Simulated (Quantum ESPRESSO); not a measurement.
Input of a Quantum ESPRESSO 7.5 run:

pw.in

```
&CONTROL
  calculation = 'scf'
  prefix = 'pwscf'
  outdir = './tmp'
  pseudo_dir = './pseudo'
  tprnfor = .true.
  tstress = .true.
  disk_io = 'low'
/
&SYSTEM
  ibrav = 0
  celldm(1) = 8
  nat = 2
  ntyp = 2
  ecutwfc = 70
  nbnd = 9
  occupations = 'smearing'
  smearing = 'fd'
  degauss = 0.00367493
/
&ELECTRONS
  conv_thr = 4d-10
  electron_maxstep = 120
  mixing_beta = 0.7
  diago_david_ndim = 4
/
ATOMIC_SPECIES
As    74.9216 As_ONCV_PBE-1.2.upf
B     10.8100 B_ONCV_PBE-1.2.upf
CELL_PARAMETERS alat
  0.0045986485243   0.5656125090671   0.5557802640407
  0.5759349018071  -0.0002973956489   0.5606763082139
  0.5709545286057   0.5655279438231   0.0046829775526
ATOMIC_POSITIONS crystal
As     0.7500000000    0.7500000000    0.7500000000
B      0.0000000000    0.0000000000    0.0000000000
K_POINTS automatic
5 5 5 1 1 1
```

The input scf2.in:

```
&CONTROL
  calculation = 'scf'
  prefix = 'pwscf'
  outdir = './tmp'
  pseudo_dir = './pseudo'
  tprnfor = .true.
  tstress = .true.
  disk_io = 'low'
/
&SYSTEM
  ibrav = 0
  celldm(1) = 8
  nat = 2
  ntyp = 2
  ecutwfc = 70
  nbnd = 9
  occupations = 'fixed'
/
&ELECTRONS
  conv_thr = 1d-11
  electron_maxstep = 120
  mixing_beta = 0.7
  diago_david_ndim = 4
  startingpot = 'file'
  startingwfc = 'file'
/
ATOMIC_SPECIES
As    74.9216 As_ONCV_PBE-1.2.upf
B     10.8100 B_ONCV_PBE-1.2.upf
CELL_PARAMETERS alat
  0.0045986485243   0.5656125090671   0.5557802640407
  0.5759349018071  -0.0002973956489   0.5606763082139
  0.5709545286057   0.5655279438231   0.0046829775526
ATOMIC_POSITIONS crystal
As     0.7500000000    0.7500000000    0.7500000000
B      0.0000000000    0.0000000000    0.0000000000
K_POINTS automatic
5 5 5 1 1 1
```

eels.in

```
&LR_INPUT
  prefix = 'pwscf'
  outdir = './tmp'
  restart_step = 5000
  restart = .false.
/
&LR_CONTROL
  calculator = 'lanczos'
  approximation = 'TDDFT'
  q1 = 0.01945004581
  q2 = 0.01945004581
  q3 = 0.01945004581
  itermax = 200
/
```

Contents of spectrum.in:

```
&LR_INPUT
  prefix = 'pwscf'
  outdir = './tmp'
  eels = .true.
  itermax0 = 200
  itermax = 20000
  extrapolation = 'osc'
  epsil = 0.05
  units = 1
  start = 0
  end = 40
  increment = 0.2
/
```

spectrum_short.in

```
&LR_INPUT
  prefix = 'pwscf'
  outdir = './tmp'
  eels = .true.
  itermax0 = 132
  itermax = 20000
  extrapolation = 'osc'
  epsil = 0.05
  units = 1
  start = 0
  end = 40
  increment = 0.2
/
```

Potentials or basis: SG15 PBE 1.2.

Command:

```console
$ OMP_NUM_THREADS=1 pw.x -in pw.in > pw.out
$ OMP_NUM_THREADS=1 pw.x -in scf2.in > scf2.out
$ OMP_NUM_THREADS=1 turbo_eels.x -in eels.in > eels.out
$ OMP_NUM_THREADS=1 turbo_spectrum.x -in spectrum.in > spectrum.out
$ OMP_NUM_THREADS=1 turbo_spectrum.x -in spectrum_short.in > spectrum_short.out
```

Task: What does it give for the peak of the energy-loss function?

Result: 20.8 eV.

Task: Estimate the pressure.

Result: 2.7 GPa.

Forces on the atoms (eV/Å):
```
As  -0.018  0.104 -0.020
B    0.018 -0.104  0.020
```

Caveat: the Lanczos chain is short for so many electrons, so humps in the spectrum may be artefacts.

The Quantum ESPRESSO run behind this (2 atoms in its input) took 4.1 min on one thread of Arm Neoverse V1. The host was shared with other jobs.
